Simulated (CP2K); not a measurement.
TaRu:

```
Ta Ru
1.0
     3.05300    0.00000    0.00000
     0.00000    3.05300    0.00000
     0.00000    0.00000    3.38900
Ta Ru
1 1
Direct
  0.50000 0.50000 0.50000
  0.00000 0.00000 0.00000
```

| Property | Result |
| --- | --- |
| Program | CP2K 2026.2 |
| Task | single point |
| Functional | PBEsol |
| Potentials or basis | POTENTIAL_UZH Ta GTH-PBE-q13, Ru GTH-PBE-q16; TZVP-MOLOPT-PBE-GTH basis |
| Density cutoff | 6123 eV |
| k mesh | 9 × 9 × 8 |
| Occupations | fermi-dirac, width 0.05 eV |
| Spin | no spin polarisation |

On this cell: pressure -4.3 GPa; largest force under 0.003 eV/Å; band gap on the k mesh none (metal or under the smearing width).

The same run follows on a disturbed copy (atoms moved at random, drawn with an rms of 0.05 Å):

```xyz
2
Lattice="3.0530 0.0000 0.0000 0.0000 3.0530 0.0000 0.0000 0.0000 3.3890" Properties=species:S:1:pos:R:3 pbc="T T T"
Ta    1.5321    1.5535    1.6426
Ru    0.0031   -0.0203   -0.0122
```

What does the disturbed cell give?

The energy (extrapolated to zero smearing) moves by +4.8 meV/atom; pressure -4.0 GPa; largest force 0.319 eV/Å; band gap on the k mesh none (metal or under the smearing width).

Forces in eV/Å, atoms in the order of the input:
```
Ta  -0.013 -0.246  0.202
Ru   0.013  0.247 -0.202
```

Stress tensor (GPa, compression positive):
```
-4.04  0.01  0.00
 0.01 -4.18 -0.04
 0.00 -0.04 -3.85
```

Caveats: the potentials were made for another functional, which shifts forces and pressure; the basis of atomic orbitals isn't converged, which shifts pressures, moduli and gaps.

Of two timed runs behind this (PBEsol single point; inputs of 2 atoms), the shorter took 2 min of wall time and the longer 2.7 min, on one thread of Arm Neoverse V2. Launch command: `OMP_NUM_THREADS=1 cp2k.psmp -i taru_scf.inp -o taru_scf.out`. The hosts were shared, so the times are rough.
